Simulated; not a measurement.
Crystal: TiPd.

```
CELL_PARAMETERS angstrom
2.81471 0.00000 0.00000
0.00000 2.81471 0.00000
0.00000 0.00000 3.86576
ATOMIC_POSITIONS crystal
Pd 0.50000 0.50000 0.50000
Ti 0.00000 0.00000 0.00000
```

The cell comes from a database or a generator and needn't be the stable form of this composition.

| Property | Result |
| --- | --- |
| Program | unnamed code |
| Task | relaxation of cell and atoms |
| Functional | BLYP |
| Potentials or basis | built-in PAW |
| Cutoff | 420 eV (not typed: the program's choice for these potentials) |
| k mesh | 9 × 9 × 7 |
| Occupations | fermi-dirac, width 0.05 eV |
| Spin | no spin polarisation |

At the start: volume 15.31 Å³/atom.

Task: How do energy, volume and symmetry change on relaxing?

Result: It ends after 6 steps and the volume is 16.31 Å³/atom (+6.5 %); space group P4/mmm (No. 123, to 0.05 Å).

The path:
```
step  energy change (eV)  largest force (eV/Å)  volume (Å³)
   1              0.0000                0.0000        30.63
   2             -0.0312                0.0000        34.07
   3             -0.0580                0.0000        32.76
   4             -0.0584                0.0000        32.62
   5             -0.0584                0.0000        32.61
   6             -0.0591                0.0000        32.61
```

Final structure:
```xyz
2
Lattice="2.8935 0.0000 0.0000 0.0000 2.8935 0.0000 0.0000 0.0000 3.8953" Properties=species:S:1:pos:R:3 pbc="T T T"
Pd    1.4467    1.4467    1.9476
Ti    0.0000    0.0000    0.0000
```

Caveat: the plane-wave basis is chosen anew once the cell has moved, so the energies of steps on either side of that aren't comparable; the PAW data sets come from PBE, with cores solved anew for the run's functional, which leaves a small shift of forces and pressure.

Timing: the BLYP cell relaxation behind this (2 atoms in its input) took 6 s on 2 threads of Intel Xeon 6975P-C (Granite Rapids), with a peak memory of 0.37 GiB. Launch command: `dft run input.yaml --threads 2 --pin off --max-ram 5632MiB --backend cpu --events-out ev --progress --plain --runs-dir out`. The host was shared with other jobs. The program was a development build.
